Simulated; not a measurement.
## ZrO2 with arsenic replacing O: what each run costs

ZrO2 with arsenic replacing O, cell charge -1. Cell: 48 atoms, space group P1, a = 9.556 Å, b = 8.561 Å, c = 9.556 Å, α = 110.89°, β = 113.66°, γ = 108.16°.

All runs are DFT with the program on 4 threads of Arm Neoverse V2 (aarch64; 8 cores open to the job, memory cap 8.0 GiB, no GPU), a shared host.

**Question.** Rank the runs by wall time, shortest first.
A. single point, PBE, 420 eV, 3×3×3 k-points, smearing 0.01 eV
B. relaxation of the ions, PBE, 420 eV, 3×3×3 k-points, smearing 0.01 eV
C. single point at relaxed positions, r2SCAN, 500 eV, 3×3×3 k-points, smearing 0.01 eV

**Answer.** A (2.4 min, 3.6 GiB), C (3.5 min, 5.3 GiB), B (9 min, 4.1 GiB).
